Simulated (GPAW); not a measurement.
# BaS (Fm-3m) in GPAW: a series of runs

One crystal, BaS, is run at these levels: PBEsol+D3(BJ), PBEsol+D4, RPBE+D3(BJ); tasks: relaxation of cell and atoms.

Program: GPAW 26.7.0. These are calculated values, not measurements. Logs are shortened: lines on timing, memory, paths and dates and some standing lists are left out, and cuts for length are marked. The log counts tension as positive stress, the text compression.

## 1. The structure

Symmetry: Fm-3m, No. 225, cubic system. The conventional cell has a = 6.388 Å, b = 6.388 Å, c = 6.388 Å, α = 90.00°, β = 90.00°, γ = 90.00°. Ba (site symmetry m-3m) is surrounded by 6 S at 3.19 Å. S (site symmetry m-3m) is surrounded by 6 Ba at 3.19 Å.

## 2. Relaxation of cell and atoms, PBEsol+D3(BJ)

The input, run.py:

```python
from ase.calculators.mixing import SumCalculator
from ase.filters import FrechetCellFilter
from ase.io import read, write
from ase.optimize import LBFGS
from dftd3.ase import DFTD3
from gpaw import GPAW, PW, setup_paths

setup_paths.insert(0, '.')

atoms = read('POSCAR')

calc = GPAW(mode=PW(600),
            xc='PBEsol',
            kpts={'size': (7, 7, 7), 'gamma': True},
            occupations={'name': 'fermi-dirac', 'width': 0.05},
            nbands=16,
            convergence={'density': 1e-05, 'forces': 0.0001},
            maxiter=150,
            txt='gpaw.txt')
atoms.calc = SumCalculator([calc, DFTD3(method='pbesol', damping='d3bj')])
opt = LBFGS(FrechetCellFilter(atoms), trajectory='relax.traj', logfile='-')
done = opt.run(fmax=0.01, steps=100)
calc.write('gs.gpw')
write('result.traj', atoms)
print('Converged:', done)
print('Cell:', atoms.cell.cellpar().round(4))
print('Volume:', round(atoms.get_volume(), 4))
print(atoms.get_scaled_positions().round(5))
```

The input, POSCAR:

```
BaS
1.0
    0.0000000000      3.1937500000      3.1937500000
    3.1937500000      0.0000000000      3.1937500000
    3.1937500000      3.1937500000      0.0000000000
Ba S
1 1
Direct
    0.0000000000      0.0000000000      0.0000000000
    0.5000000000      0.5000000000      0.5000000000
```

Potentials or basis: PAW data sets generated in the run's folder for this functional, pw.

Command:

```sh
$ gpaw-setup -f PBEsol Ba S
$ OMP_NUM_THREADS=1 python run.py
```

gpaw.txt:

```text
__  _  _
 | _ |_)|_||  |
 |__||  | ||/\| - 26.7.0

Input parameters:
  mode=PW(ecut=600.0),
  convergence={'density': 1e-05, 'forces': 0.0001},
  kpts=MonkhorstPack(size=(7, 7, 7), gamma=True),
  maxiter=150,
  nbands=16,
  occupations=Occupations(name='fermi-dirac', width=0.05),
  xc=XC(name='PBEsol')

Diagonalizing LCAO Hamiltonian
Converting LCAO to pw mode

                 S

       Ba

Atoms  # Å, Bohr magnetons
|   | symbol |        x |        y |        z |    initial magnetic moments |
|---|--------|----------|----------|----------|-----------------------------|
| 0 |     Ba | 0.000000 | 0.000000 | 0.000000 | ( 0.0000,  0.0000,  0.0000) |
| 1 |      S | 3.193750 | 3.193750 | 3.193750 | ( 0.0000,  0.0000,  0.0000) |

Unit cell  # Å
| periodic |        x |        y |        z |  lengths |    angles |
|----------|----------|----------|----------|----------|-----------|
|      yes | 0.000000 | 3.193750 | 3.193750 | 4.516645 | 60.000000 |
|      yes | 3.193750 | 0.000000 | 3.193750 | 4.516645 | 60.000000 |
|      yes | 3.193750 | 3.193750 | 0.000000 | 4.516645 | 60.000000 |

Number of symmetries: 48
Symmetry operations  # r_c * U_cc + t_c -> r_c
|    | kind |            matrix            |
|----|------|------------------------------|
|  0 |  σ   |  1, 0, 0,  1, 0,-1,  1,-1, 0 |
|  1 |  C2  |  1, 0, 0,  1,-1, 0,  1, 0,-1 |
|  2 |  E   |  1, 0, 0,  0, 1, 0,  0, 0, 1 |
|  3 |  σ   |  1, 0, 0,  0, 0, 1,  0, 1, 0 |
|  4 |  C4  |  1, 0,-1,  1, 0, 0,  1,-1, 0 |
|  5 |  S6  |  1, 0,-1,  1,-1, 0,  1, 0, 0 |
|  6 |  σ   |  1, 0,-1,  0, 1,-1,  0, 0,-1 |
|  7 |  C3  |  1, 0,-1,  0, 0,-1,  0, 1,-1 |
|  8 |  S6  |  1,-1, 0,  1, 0, 0,  1, 0,-1 |
|  9 |  C4  |  1,-1, 0,  1, 0,-1,  1, 0, 0 |
| 10 |  C3  |  1,-1, 0,  0,-1, 1,  0,-1, 0 |
| 11 |  σ   |  1,-1, 0,  0,-1, 0,  0,-1, 1 |
| 12 |  σ   |  0, 1, 0,  1, 0, 0,  0, 0, 1 |
| 13 |  C4  |  0, 1, 0,  0, 1,-1, -1, 1, 0 |
| 14 |  C3  |  0, 1, 0,  0, 0, 1,  1, 0, 0 |
| 15 |  S6  |  0, 1, 0, -1, 1, 0,  0, 1,-1 |
| 16 |  C2  |  0, 1,-1,  1, 0,-1,  0, 0,-1 |
| 17 |  σ   |  0, 1,-1,  0, 1, 0, -1, 1, 0 |
| 18 |  S4  |  0, 1,-1,  0, 0,-1,  1, 0,-1 |
| 19 |  C4  |  0, 1,-1, -1, 1, 0,  0, 1, 0 |
| 20 |  C3  |  0, 0, 1,  1, 0, 0,  0, 1, 0 |
| 21 |  σ   |  0, 0, 1,  0, 1, 0,  1, 0, 0 |
[... 197 lines left out ...]
|          2 |        -6.320 |     2.000 |
|          3 |        -6.320 |     2.000 |
|          4 |        -5.592 |     2.000 |
|          5 |         4.745 |     2.000 |
[... 8 lines left out ...]
|         14 |        13.159 |     0.000 |
|         15 |        19.478 |     0.000 |

Gap: 2.067 eV
Transition (v -> c):
  (s=0, k=0, n=7, [0.00, 0.00, 0.00]) -> (s=0, k=16, n=8, [0.43, 0.43, 0.00])
Direct/indirect transitions are different
Direct gap: 2.211 eV
Transition at: (s=0, k=16, n=7, [0.43, 0.43, 0.00])

Stress tensor  # eV/Ang^3
|        x |        y |        z |
|----------|----------|----------|
| 0.004702 | 0.000000 | 0.000000 |
| 0.000000 | 0.004702 | 0.000000 |
| 0.000000 | 0.000000 | 0.004702 |

Forces  # eV/Ang
|       x |        y |       z |
|---------|----------|---------|
| 0.00000 | -0.00000 | 0.00000 |  # Ba   0
| 0.00000 |  0.00000 | 0.00000 |  # S    1

Interpolating wave functions to new cell

                 S

       Ba

Atoms  # Å, Bohr magnetons
|   | symbol |        x |        y |        z |    initial magnetic moments |
|---|--------|----------|----------|----------|-----------------------------|
| 0 |     Ba | 0.000000 | 0.000000 | 0.000000 | ( 0.0000,  0.0000,  0.0000) |
| 1 |      S | 3.183014 | 3.183014 | 3.183014 | ( 0.0000,  0.0000,  0.0000) |

Unit cell  # Å
| periodic |         x |        y |         z |  lengths |    angles |
|----------|-----------|----------|-----------|----------|-----------|
|      yes | -0.000000 | 3.183014 |  3.183014 | 4.501461 | 60.000000 |
|      yes |  3.183014 | 0.000000 |  3.183014 | 4.501461 | 60.000000 |
|      yes |  3.183014 | 3.183014 | -0.000000 | 4.501461 | 60.000000 |

Number of symmetries: 48
Symmetry operations  # r_c * U_cc + t_c -> r_c
[... 48 lines left out ...]
|         x |         y |         z |
|-----------|-----------|-----------|
| -0.011825 | -0.000000 |  0.000000 |
| -0.000000 | -0.011825 |  0.000000 |
|  0.000000 |  0.000000 | -0.011825 |

Forces  # eV/Ang
|        x |        y |       z |
|----------|----------|---------|
|  0.00000 | -0.00000 | 0.00000 |  # Ba   0
| -0.00000 |  0.00000 | 0.00000 |  # S    1

Interpolating wave functions to new cell

                 S

       Ba

Atoms  # Å, Bohr magnetons
|   | symbol |         x |         y |        z |    initial magnetic moments |
|---|--------|-----------|-----------|----------|-----------------------------|
| 0 |     Ba | -0.000000 | -0.000000 | 0.000000 | ( 0.0000,  0.0000,  0.0000) |
| 1 |      S |  3.139324 |  3.139324 | 3.139324 | ( 0.0000,  0.0000,  0.0000) |

Unit cell  # Å
| periodic |         x |         y |        z |  lengths |    angles |
|----------|-----------|-----------|----------|----------|-----------|
|      yes | -0.000000 |  3.139324 | 3.139324 | 4.439674 | 60.000000 |
|      yes |  3.139324 | -0.000000 | 3.139324 | 4.439674 | 60.000000 |
|      yes |  3.139324 |  3.139324 | 0.000000 | 4.439674 | 60.000000 |

Number of symmetries: 48
Symmetry operations  # r_c * U_cc + t_c -> r_c
|    | kind |            matrix            |
|----|------|------------------------------|
|  0 |  σ   |  1, 0, 0,  1, 0,-1,  1,-1, 0 |
|  1 |  C2  |  1, 0, 0,  1,-1, 0,  1, 0,-1 |
|  2 |  E   |  1, 0, 0,  0, 1, 0,  0, 0, 1 |
|  3 |  σ   |  1, 0, 0,  0, 0, 1,  0, 1, 0 |
|  4 |  C4  |  1, 0,-1,  1, 0, 0,  1,-1, 0 |
|  5 |  S6  |  1, 0,-1,  1,-1, 0,  1, 0, 0 |
|  6 |  σ   |  1, 0,-1,  0, 1,-1,  0, 0,-1 |
|  7 |  C3  |  1, 0,-1,  0, 0,-1,  0, 1,-1 |
|  8 |  S6  |  1,-1, 0,  1, 0, 0,  1, 0,-1 |
|  9 |  C4  |  1,-1, 0,  1, 0,-1,  1, 0, 0 |
| 10 |  C3  |  1,-1, 0,  0,-1, 1,  0,-1, 0 |
| 11 |  σ   |  1,-1, 0,  0,-1, 0,  0,-1, 1 |
| 12 |  σ   |  0, 1, 0,  1, 0, 0,  0, 0, 1 |
| 13 |  C4  |  0, 1, 0,  0, 1,-1, -1, 1, 0 |
| 14 |  C3  |  0, 1, 0,  0, 0, 1,  1, 0, 0 |
| 15 |  S6  |  0, 1, 0, -1, 1, 0,  0, 1,-1 |
| 16 |  C2  |  0, 1,-1,  1, 0,-1,  0, 0,-1 |
| 17 |  σ   |  0, 1,-1,  0, 1, 0, -1, 1, 0 |
| 18 |  S4  |  0, 1,-1,  0, 0,-1,  1, 0,-1 |
| 19 |  C4  |  0, 1,-1, -1, 1, 0,  0, 1, 0 |
| 20 |  C3  |  0, 0, 1,  1, 0, 0,  0, 1, 0 |
| 21 |  σ   |  0, 0, 1,  0, 1, 0,  1, 0, 0 |
[... 152 lines left out ...]
convergence criteria:
- Maximum integral of absolute [dens]ity change: 1e-05 electrons / valence electron
- Maximum change in the atomic [forces] across last 2 cycles: 0.0001 eV/Ang OR
Maximum error relative to the maximum force is below inf
- Maximum [total energy] change in last 3 cyles: 0.0005 eV / valence electron
- Maximum integral of absolute [eigenst]ate change: 4e-08 eV^2 / valence electron
maximum number of iterations: 150

SCF iterations
|iter     | |      energy | eigst |  dens |force |
|---------|-|-------------|-------|-------|------|
|iter:   1| |  -10.683537 | -3.33 |       |      |
|iter:   2| |  -10.683407 | -5.63 | -2.48 |      |
|iter:   3| |  -10.682650c| -4.61 | -2.52 |      |
|iter:   4| |  -10.682625c| -5.96 | -3.41 |      |
|iter:   5| |  -10.682623c| -7.41c| -3.97 |      |
|iter:   6| |  -10.682623c| -7.78c| -4.23 |      |
|iter:   7| |  -10.682623c| -8.58c| -5.00 |      |
|iter:   8| |  -10.682623c| -9.18c| -5.46c|      |
|iter:   9| |  -10.682623c|-10.03c| -6.65c|-24.01c|

Converged in 9 steps
Energy contributions relative to reference atoms: (reference = -232030.927357)

Energy contributions:
  Kinetic:          13.110803
  Coulomb:         -11.334951
  Zero:              0.026918
  External:          0.000000
  Xc:              -12.485393
  Entropy:          -0.000000
  Spinorbit:         0.000000
  ----------------------------
  Free energy:     -10.682623
  Extrapolated:    -10.682623

dipole moment: (-37.944706, -37.944706, -37.944706)  # |e|*Ang

Fermi level: 6.177
Eigenvalues  # (at kpt = [0.000, 0.000, 0.000])
| band index |      eig [eV] | occ [0-2] |
|------------|---------------|-----------|
|          0 |       -20.635 |     2.000 |
|          1 |        -5.700 |     2.000 |
|          2 |        -5.700 |     2.000 |
|          3 |        -5.700 |     2.000 |
|          4 |        -5.215 |     2.000 |
|          5 |         5.201 |     2.000 |
[... 11 lines left out ...]
Gap: 1.972 eV
Transition (v -> c):
  (s=0, k=0, n=7, [0.00, 0.00, 0.00]) -> (s=0, k=16, n=8, [0.43, 0.43, 0.00])
Direct/indirect transitions are different
Direct gap: 2.087 eV
Transition at: (s=0, k=16, n=7, [0.43, 0.43, 0.00])

Stress tensor  # eV/Ang^3
|         x |         y |         z |
|-----------|-----------|-----------|
| -0.010790 | -0.000000 |  0.000000 |
| -0.000000 | -0.010790 |  0.000000 |
|  0.000000 |  0.000000 | -0.010790 |

Forces  # eV/Ang
|       x |        y |       z |
|---------|----------|---------|
| 0.00000 | -0.00000 | 0.00000 |  # Ba   0
| 0.00000 |  0.00000 | 0.00000 |  # S    1

# Writing to gs.gpw (mode='')
```

Run time: 60 s. Hardware: 1 thread of Arm Neoverse V1, shared host; peak memory 0.2 GiB.

What came out:

- Free energy: -11.3162 eV
- Relaxed volume: 30.94 Å³/atom
- Relaxed cell: a = 4.440 Å, b = 4.440 Å, c = 4.440 Å, α = 60.00°, β = 60.00°, γ = 60.00°
- Space group after relaxing (to 0.05 Å): Fm-3m (No. 225)
- Energy gained by relaxing: 12.2 meV/atom
- Ionic steps: 4
- Pressure after relaxing: 0.0 GPa
- Band gap on the k mesh: 1.97 eV, indirect (least direct gap 2.09 eV)
- Dispersion energy per atom: -0.317 eV

The path:
| step | energy change (eV) | largest force (eV/Å) | pressure (GPa) | volume (Å³) |
| --- | --- | --- | --- | --- |
| 1 | 0.0000 | 0.0000 | -2.32 | 65.15 |
| 2 | -0.0085 | 0.0000 | -1.91 | 64.50 |
| 3 | -0.0242 | 0.0000 | 0.15 | 61.69 |
| 4 | -0.0243 | 0.0000 | -0.01 | 61.88 |

Final structure:
```cif
data_structure
_symmetry_space_group_name_H-M 'P 1'
_symmetry_Int_Tables_number 1
_cell_length_a 4.4397
_cell_length_b 4.4397
_cell_length_c 4.4397
_cell_angle_alpha 60.000
_cell_angle_beta 60.000
_cell_angle_gamma 60.000
_cell_volume 61.88
loop_
_atom_site_label
_atom_site_type_symbol
_atom_site_fract_x
_atom_site_fract_y
_atom_site_fract_z
_atom_site_occupancy
Ba1 Ba 0.00000 0.00000 0.00000 1
S1 S 0.50000 0.50000 0.50000 1
```

Levels at points of the mesh, in eV from the valence-band top:
| k point | band 4 | band 5 | band 6 | band 7 | band 8 | band 9 | band 10 | band 11 | band 12 |
| --- | --- | --- | --- | --- | --- | --- | --- | --- | --- |
| (0.00, 0.00, 0.00) | -10.90 | -10.42 | 0.00 | 0.00 | 0.00 | 3.69 | 3.80 | 3.80 | 3.80 |

Caveat: the real-space grid changes only in steps as the cell moves; spin-orbit coupling is left out, which moves the levels of the heavy elements; an odd mesh through Γ misses points on the zone boundary, where band edges often lie.

## 3. Relaxation of cell and atoms, PBEsol+D4, target pressure -1 GPa, at which the enthalpy is minimised

The input, run.py:

```python
from ase import Atoms
from ase.calculators.mixing import SumCalculator
from ase.filters import FrechetCellFilter
from ase.io import write
from ase.optimize import LBFGS
from ase.units import GPa
from dftd4.ase import DFTD4
from gpaw import GPAW, PW, setup_paths

setup_paths.insert(0, '.')

atoms = Atoms(['Ba', 'S'],
              cell=[[0.0, 3.19375, 3.19375],
                    [3.19375, 0.0, 3.19375],
                    [3.19375, 3.19375, 0.0]],
              scaled_positions=[[0.0, 0.0, 0.0],
                                [0.5, 0.5, 0.5]],
              pbc=True)

calc = GPAW(mode=PW(600),
            xc='PBEsol',
            kpts={'size': (7, 7, 7), 'gamma': True},
            occupations={'name': 'fermi-dirac', 'width': 0.05},
            nbands=16,
            convergence={'density': 1e-05, 'forces': 0.0001},
            maxiter=150,
            txt='gpaw.txt')
atoms.calc = SumCalculator([calc, DFTD4(method='pbesol')])
opt = LBFGS(FrechetCellFilter(atoms, scalar_pressure=-1 * GPa), trajectory='relax.traj', logfile='-')
done = opt.run(fmax=0.02, steps=60)
calc.write('gs.gpw')
write('result.traj', atoms)
print('Converged:', done)
print('Cell:', atoms.cell.cellpar().round(4))
print('Volume:', round(atoms.get_volume(), 4))
print(atoms.get_scaled_positions().round(5))
```

Potentials or basis: PAW data sets generated in the run's folder for this functional, pw.

Command:

```sh
$ gpaw-setup -f PBEsol Ba S
$ OMP_NUM_THREADS=1 python run.py
```

Wall time 79 s (1 thread of Arm Neoverse V1, shared host); peak memory 0.24 GiB.

The run converged. Its results:

| Quantity | Value |
| --- | --- |
| Free energy | -10.9817 eV |
| Relaxed volume | 32.19 Å³/atom |
| Relaxed cell | a = 4.499 Å, b = 4.499 Å, c = 4.499 Å, α = 60.00°, β = 60.00°, γ = 60.00° |
| Space group after relaxing (to 0.05 Å) | Fm-3m (No. 225) |
| Energy change on relaxing (the enthalpy is what falls) | -2.9 meV/atom |
| Ionic steps | 3 |
| Pressure after relaxing | -1.0 GPa |
| Band gap on the k mesh | 2.05 eV, indirect (least direct gap 2.18 eV) |
| Dispersion energy per atom | -0.144 eV |

Step by step:
```csv
step,energy change (eV),largest force (eV/Å),pressure (GPa),volume (Å³)
1,0.0000,0.0000,-1.49,65.15
2,-0.0012,0.0000,-1.40,65.01
3,-0.0058,0.0000,-0.99,64.39
```

Final structure:
```cif
data_structure
_symmetry_space_group_name_H-M 'P 1'
_symmetry_Int_Tables_number 1
_cell_length_a 4.4990
_cell_length_b 4.4990
_cell_length_c 4.4990
_cell_angle_alpha 60.000
_cell_angle_beta 60.000
_cell_angle_gamma 60.000
_cell_volume 64.39
loop_
_atom_site_label
_atom_site_type_symbol
_atom_site_fract_x
_atom_site_fract_y
_atom_site_fract_z
_atom_site_occupancy
Ba1 Ba 0.00000 0.00000 0.00000 1
S1 S 0.50000 0.50000 0.50000 1
```

Levels at points of the mesh, in eV from the valence-band top:
```csv
k point,band 6,band 7,band 8,band 9,band 10,band 11
"(0.00, 0.00, 0.00)",0.00,0.00,0.00,3.49,3.81,3.81
```

Caveat: the real-space grid changes only in steps as the cell moves; spin-orbit coupling is left out, which moves the levels of the heavy elements; an odd mesh through Γ misses points on the zone boundary, where band edges often lie.

## 4. Relaxation of cell and atoms, RPBE+D3(BJ)

run.py: that of step 3 with these lines changed.

```diff
@@ -5,7 +5,4 @@
 from ase.optimize import LBFGS
-from ase.units import GPa
-from dftd4.ase import DFTD4
-from gpaw import GPAW, PW, setup_paths
-
-setup_paths.insert(0, '.')
+from dftd3.ase import DFTD3
+from gpaw import GPAW, PW
 
@@ -20,3 +17,3 @@
 calc = GPAW(mode=PW(600),
-            xc='PBEsol',
+            xc='RPBE',
             kpts={'size': (7, 7, 7), 'gamma': True},
@@ -27,4 +24,4 @@
             txt='gpaw.txt')
-atoms.calc = SumCalculator([calc, DFTD4(method='pbesol')])
-opt = LBFGS(FrechetCellFilter(atoms, scalar_pressure=-1 * GPa), trajectory='relax.traj', logfile='-')
+atoms.calc = SumCalculator([calc, DFTD3(method='rpbe', damping='d3bj')])
+opt = LBFGS(FrechetCellFilter(atoms), trajectory='relax.traj', logfile='-')
 done = opt.run(fmax=0.02, steps=60)
```

Potentials or basis: the program's PAW data sets (release 1.2.1) made for this functional, pw.

Command:

```sh
$ OMP_NUM_THREADS=1 python run.py
```

It took 65 s on 1 thread of Arm Neoverse V1, shared host; peak memory 0.22 GiB.

The run converged. Its results:

| Property | Result |
| --- | --- |
| Free energy | -13.4438 eV |
| Relaxed volume | 26.30 Å³/atom |
| Relaxed cell | a = 4.206 Å, b = 4.206 Å, c = 4.206 Å, α = 60.00°, β = 60.00°, γ = 60.00° |
| Space group after relaxing (to 0.05 Å) | Fm-3m (No. 225) |
| Energy gained by relaxing | 250.2 meV/atom |
| Ionic steps | 5 |
| Pressure after relaxing | -0.1 GPa |
| Band gap on the k mesh | 1.80 eV, direct |
| Dispersion energy per atom | -2.306 eV |

The path:
```
step  energy change (eV)  largest force (eV/Å)  pressure (GPa)  volume (Å³)
   1              0.0000                0.0000          -10.37        65.15
   2             -0.1753                0.0000           -9.13        62.27
   3             -0.4318                0.0000            6.55        48.99
   4             -0.4970                0.0000           -1.29        53.42
   5             -0.5004                0.0000           -0.12        52.61
```

Final structure:
```cif
data_structure
_symmetry_space_group_name_H-M 'P 1'
_symmetry_Int_Tables_number 1
_cell_length_a 4.2058
_cell_length_b 4.2058
_cell_length_c 4.2058
_cell_angle_alpha 60.000
_cell_angle_beta 60.000
_cell_angle_gamma 60.000
_cell_volume 52.61
loop_
_atom_site_label
_atom_site_type_symbol
_atom_site_fract_x
_atom_site_fract_y
_atom_site_fract_z
_atom_site_occupancy
Ba1 Ba 0.00000 0.00000 0.00000 1
S1 S 0.50000 0.50000 0.50000 1
```

Levels at points of the mesh, in eV from the valence-band top:
| k point | band 6 | band 7 | band 8 | band 9 | band 10 | band 11 |
| --- | --- | --- | --- | --- | --- | --- |
| (0.00, 0.00, 0.00) | -0.04 | -0.04 | -0.04 | 3.86 | 3.86 | 3.86 |

Caveat: the real-space grid changes only in steps as the cell moves; the volume moved by over 15 % at a fixed basis, so the end points are rough; spin-orbit coupling is left out, which moves the levels of the heavy elements; an odd mesh through Γ misses points on the zone boundary, where band edges often lie; the volume moved by -19 % from the deposited cell, more than functionals usually miss.

## 5. Summary

```tsv
level	potentials or basis	cell	fmax	max steps	target pressure	gap on the mesh (eV)	pressure (GPa)	relaxed volume (Å³/atom)
PBEsol+D3(BJ)	PAW data sets generated in the run's folder for this functional, pw	relaxed	0.01 eV/Å	100	-	1.97	0.0	30.94
PBEsol+D4	PAW data sets generated in the run's folder for this functional, pw	relaxed to -1 GPa	0.02 eV/Å	60	-1 GPa	2.05	-1.0	-
RPBE+D3(BJ)	the program's PAW data sets (release 1.2.1) made for this functional, pw	relaxed	0.02 eV/Å	60	-	1.80	-0.1	26.30
```

Alike in all rows: task relaxation of cell and atoms; no spin polarisation; k mesh 7 × 7 × 7; cutoff (eV) 600; smearing fermi-dirac 0.05 eV.

Caveats: the real-space grid changes only in steps as the cell moves; spin-orbit coupling is left out, which moves the levels of the heavy elements; an odd mesh through Γ misses points on the zone boundary, where band edges often lie; the volume moved by over 15 % at a fixed basis, so the end points are rough (some runs); the volume moved by -19 % from the deposited cell, more than functionals usually miss (some runs).

Absolute energies hang on the potentials; compare differences alone.
